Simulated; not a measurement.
Clean, relaxed (100) surface of Ta, space group Im-3m (No. 229) (top face towards +c; atoms held fixed, by place in the list: 1, 2, 3, 4, 5, 6, 7, 8):

```yaml
crystal:
  lattice:
    - [6.56989, 0.00000, 0.00000]
    - [0.00000, 6.56989, 0.00000]
    - [0.00000, 0.00000, 23.56989]
  atoms:
    - { symbol: Ta, position: [0.25000, 0.75000, 0.36063] }
    - { symbol: Ta, position: [0.25000, 0.25000, 0.36063] }
    - { symbol: Ta, position: [0.75000, 0.75000, 0.36063] }
    - { symbol: Ta, position: [0.75000, 0.25000, 0.36063] }
    - { symbol: Ta, position: [0.50000, 0.50000, 0.43031] }
    - { symbol: Ta, position: [0.50000, 0.00000, 0.43031] }
    - { symbol: Ta, position: [0.00000, 0.50000, 0.43031] }
    - { symbol: Ta, position: [0.00000, 0.00000, 0.43031] }
    - { symbol: Ta, position: [0.75000, 0.25000, 0.50067] }
    - { symbol: Ta, position: [0.75000, 0.75000, 0.50067] }
    - { symbol: Ta, position: [0.25000, 0.25000, 0.50067] }
    - { symbol: Ta, position: [0.25000, 0.75000, 0.50067] }
    - { symbol: Ta, position: [0.00000, 0.00000, 0.57214] }
    - { symbol: Ta, position: [0.00000, 0.50000, 0.57214] }
    - { symbol: Ta, position: [0.50000, 0.00000, 0.57214] }
    - { symbol: Ta, position: [0.50000, 0.50000, 0.57214] }
    - { symbol: Ta, position: [0.25000, 0.75000, 0.63399] }
    - { symbol: Ta, position: [0.25000, 0.25000, 0.63399] }
    - { symbol: Ta, position: [0.75000, 0.75000, 0.63399] }
    - { symbol: Ta, position: [0.75000, 0.25000, 0.63399] }
```

These are results of DFT PBE+D3(BJ), scalar-relativistic, plane waves, PAW, not measurements. Cutoff 420 eV; k points 5×5×1 on the computed 20-atom cell (Γ-centred); Gaussian smearing, width 0.10 eV; no spin polarisation. The cell repeats along c with a dipole correction in the vacuum.

E_ads counts from the clean slab and the free adsorbate (spin-polarised where it has unpaired electrons); negative means bound. With the adsorbate the cell is lengthened along c to keep the vacuum.

(1) AlCH$_{3}$ is put at the bridge (Ta-Ta) at (0.75, 0.00) site, one adsorbate per 43.2 Å². What structure does it relax to?

Each end is the local minimum or symmetric point that its start leads to. The slab is only 6.6 Å thick, so the energies aren't converged with thickness.

Results:

(1) E_ads = -3.82 eV. Contacts: H–Ta 2.29 Å, H–Ta 2.30 Å, C–Ta 2.62 Å, C–Ta 2.64 Å. Bonds within the adsorbate: Al–C 2.09 Å, C–H 1.10 Å, C–H 1.13 Å, C–H 1.13 Å.

```yaml
crystal:
  lattice:
    - [6.56989, 0.00000, 0.00000]
    - [0.00000, 6.56989, 0.00000]
    - [0.00000, 0.00000, 27.89959]
  atoms:
    - { symbol: Ta, position: [0.25000, 0.75000, 0.30466] }
    - { symbol: Ta, position: [0.25000, 0.25000, 0.30466] }
    - { symbol: Ta, position: [0.75000, 0.75000, 0.30466] }
    - { symbol: Ta, position: [0.75000, 0.25000, 0.30466] }
    - { symbol: Ta, position: [0.50000, 0.50000, 0.36353] }
    - { symbol: Ta, position: [0.50000, 0.00000, 0.36353] }
    - { symbol: Ta, position: [0.00000, 0.50000, 0.36353] }
    - { symbol: Ta, position: [0.00000, 0.00000, 0.36353] }
    - { symbol: Ta, position: [0.75002, 0.24738, 0.42311] }
    - { symbol: Ta, position: [0.75005, 0.75301, 0.42309] }
    - { symbol: Ta, position: [0.24991, 0.24826, 0.42282] }
    - { symbol: Ta, position: [0.24988, 0.75204, 0.42279] }
    - { symbol: Ta, position: [0.99983, 0.00016, 0.48383] }
    - { symbol: Ta, position: [0.99826, 0.50012, 0.48190] }
    - { symbol: Ta, position: [0.49882, 0.00021, 0.48459] }
    - { symbol: Ta, position: [0.50303, 0.50018, 0.48188] }
    - { symbol: Ta, position: [0.25056, 0.73243, 0.53701] }
    - { symbol: Ta, position: [0.25049, 0.26788, 0.53701] }
    - { symbol: Ta, position: [0.74955, 0.74328, 0.53900] }
    - { symbol: Ta, position: [0.74921, 0.25717, 0.53903] }
    - { symbol: Al, position: [0.01873, 0.00027, 0.58727] }
    - { symbol: C, position: [0.71685, 0.99861, 0.61087] }
    - { symbol: H, position: [0.76661, 0.99733, 0.64870] }
    - { symbol: H, position: [0.60729, 0.13022, 0.60833] }
    - { symbol: H, position: [0.60758, 0.86675, 0.60791] }
```

Wall times, where recorded: PBE+D3(BJ) cell relaxation, 3.4 s on 4 threads; PBE+D3(BJ) relaxation (4 runs, 5 to 25 atoms), 72 s to 64 min each on 1 to 4 threads. They ran on AMD EPYC 9R45 (Zen 5) or Arm Neoverse V2 (where recorded). Launch command of the longest: `dft run input.yaml --threads 4 --pin off --max-ram 10240MiB --backend cpu --events-out ev --progress --plain --runs-dir out`. Each time covers all that its run computed. Some hosts were shared, so the times are rough. The program was a development build.
